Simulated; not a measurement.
## A series in volume per atom on MgPd

Periodic Kohn-Sham DFT of a crystal at fixed atoms; pressure and stress are positive in compression; the energy is the free energy less that of spherical unpolarised free atoms; site moments are those in the method's own spheres, positive along +z. The results are calculated, by an electronic-structure code.

Cell of the first row (space group Pm-3m, No. 221):
```
cell vectors (Å)
   3.0955     0.0000     0.0000
   0.0000     3.0955     0.0000
   0.0000     0.0000     3.0955
atoms (fractions of the cell vectors)
Mg  0.00000  0.00000  0.00000
Pd  0.50000  0.50000  0.50000
```

Settings of every row: method all-electron LAPW; functional PBEsol; relativity scalar; k mesh 12x12x12; filling fermi-dirac; smearing width 0.03 eV; basis error target 1 meV/atom; nucleus gaussian.

Atom start moment: 0 on all atoms.

| row | volume per atom (Å³) | energy less free atoms (eV/atom) | pressure (GPa) |
| --- | --- | --- | --- |
| 1 | 14.831 | ? | ? |
| 2 | 15.146 | -3.7788 | 2.559 |
| 3 | 15.462 | -3.7816 | 0.258 |
| 4 | 15.619 | -3.7813 | -0.798 |
| 5 | 15.777 | -3.78 | -1.797 |
| 6 | 15.935 | -3.7778 | -2.74 |
| 7 | 16.093 | -3.7746 | -3.631 |
| 8 | 16.408 | -3.7658 | -5.267 |
| 9 | 16.724 | -3.754 | -6.726 |

Question: what energy less free atoms and pressure should row 1 give?

Worked fit of energy less free atoms. Take u = (V_r/V)^(2/3) − 1 with V_r = 15.856 Å³ an atom, which is twice the finite (Eulerian) strain; such expansions in the strain, on which the Birch-Murnaghan equation of state is built, carry the rest volume and the bulk modulus. The shown rows have u = 0.03101, 0.01692, 0.01009, 0.00334, -0.00331, -0.00984, -0.02256, -0.03491. Least squares give energy less free atoms = −3.77901 − 0.3401 × u + 10.995 × u² + 6.1 × u³ eV/atom; a parabola predicts inner rows, each left out in turn, worse (root mean square 6.1e-05 against 2.8e-05 eV/atom). All shown rows lie on it to the printed digit. Its lowest point lies at u = 0.0153, or V = 15.5 Å³ an atom, and the curvature there gives the bulk modulus at fixed shape and fractions, B = (4/9)(1 + u)² E″(u)/V = 107 GPa. The withheld row has u = 0.04556, so the fit gives −3.77901 − 0.3401 × (0.04556) + 10.995 × (0.04556)² + 6.1 × (0.04556)³ = -3.7711 eV/atom.

The calculation gave -3.7713 eV/atom. The fit lies 0.0002 eV/atom (0.72 % of the column's range) above it; its largest miss of a shown row is 0.0000 eV/atom. This row lies beyond the range of the fit.

Worked fit of pressure. Take u = (V_r/V)^(2/3) − 1 with V_r = 15.856 Å³ an atom, which is twice the finite (Eulerian) strain; such expansions in the strain, on which the Birch-Murnaghan equation of state is built, carry the rest volume and the bulk modulus. The shown rows have u = 0.03101, 0.01692, 0.01009, 0.00334, -0.00331, -0.00984, -0.02256, -0.03491. Least squares give pressure = −2.2749 + 142.455 × u + 430.5 × u² GPa; a straight line predicts inner rows, each left out in turn, worse (root mean square 0.14 against 0.0038 GPa). The rows lie off it by 0.002, -0.001, -0.004, -0.003, 0.002, 0.004, 0.003, -0.003. The pressure vanishes at u = 0.0153, or V = 15.5 Å³ an atom, and there the bulk modulus at fixed shape and fractions is B = −V dP/dV = (2/3)(1 + u) dP/du = 105 GPa. The withheld row has u = 0.04556, so the fit gives −2.2749 + 142.455 × (0.04556) + 430.5 × (0.04556)² = 5.109 GPa.

The calculation gave 5.135 GPa. The fit lies 0.026 GPa (0.22 % of the column's range) below it; its largest miss of a shown row is 0.004 GPa. This row lies beyond the range of the fit.

Timing: 8 timed runs behind this (inputs of 2 atoms) took 10 to 13 s of wall time each (median 11 s), on one thread of Arm Neoverse V2. Launch command: `dft run input.yaml --threads 1 --pin off --max-ram 3072MiB --backend cpu --events-out ev --progress --plain --runs-dir out`. The hosts were shared with other jobs. The program was a development build.
